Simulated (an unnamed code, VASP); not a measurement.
# GeSe2 in VASP and in the unnamed code

```
CELL_PARAMETERS angstrom
-2.96832 2.96832 4.78565
2.96832 -2.96832 4.78565
2.96832 2.96832 -4.78565
ATOMIC_POSITIONS crystal
Ge 0.75000 0.25000 0.50000
Ge 0.00000 0.00000 0.00000
Se 0.63704 0.62500 0.51204
Se 0.37500 0.88704 0.01204
Se 0.87500 0.36296 0.98796
Se 0.11296 0.12500 0.48796
```

The cell comes from a database or a generator and needn't be the stable form of this composition.

Alike in both runs: task single point; functional PBE; k mesh 6 × 6 × 6; occupations gaussian, width 0.05 eV; no spin polarisation.

|  | VASP | unnamed code |
| --- | --- | --- |
| version | VASP 6.6.1 | unnamed code |
| potentials or method | VASP PAW PBE potentials, release 64 (Ge_d, Se) | scalar-relativistic, plane waves, PAW |
| plane-wave cutoff (eV) | 520 | 420 |
| valence electrons in the cell | 52 | 92 |

```tsv
	VASP	unnamed code	unnamed code less VASP
gap on the k mesh at the Fermi level (eV)	1.67	1.66	-0.004
least direct gap on the mesh (eV)	1.81	1.81	+0.002
pressure (GPa)	2.1	2.1	-0.06
largest component of the traceless stress (GPa)	0.37	0.35	-0.021
rms of the force components (eV/Å)	0.145	0.138	-0.0070
```

Atom by atom the forces differ by 0.007 eV/Å (rms over components). With one functional, cell and mesh, what is left measures potentials, basis and numerics. The two sets of potentials don't hold the same shells in valence.

A k mesh can miss the band edges.

Time and hardware:

|  | VASP | unnamed code |
| --- | --- | --- |
| wall time | not given | 16 s |
| run on | 1 core | 2 threads |
| processor | Intel Xeon Platinum 8559C (Emerald Rapids) | Arm Neoverse V2 |
| launch command | `mpirun -np 1 vasp_std > vasp.out` | `dft run input.yaml --threads 2 --pin off --max-ram 5120MiB --backend cpu --events-out ev --progress --plain --runs-dir out` |

Each run was timed once on a host shared with other jobs, which can slow it. A time includes anything else that the run computed. The unnamed code was a development build. These times show the scale of the cost.
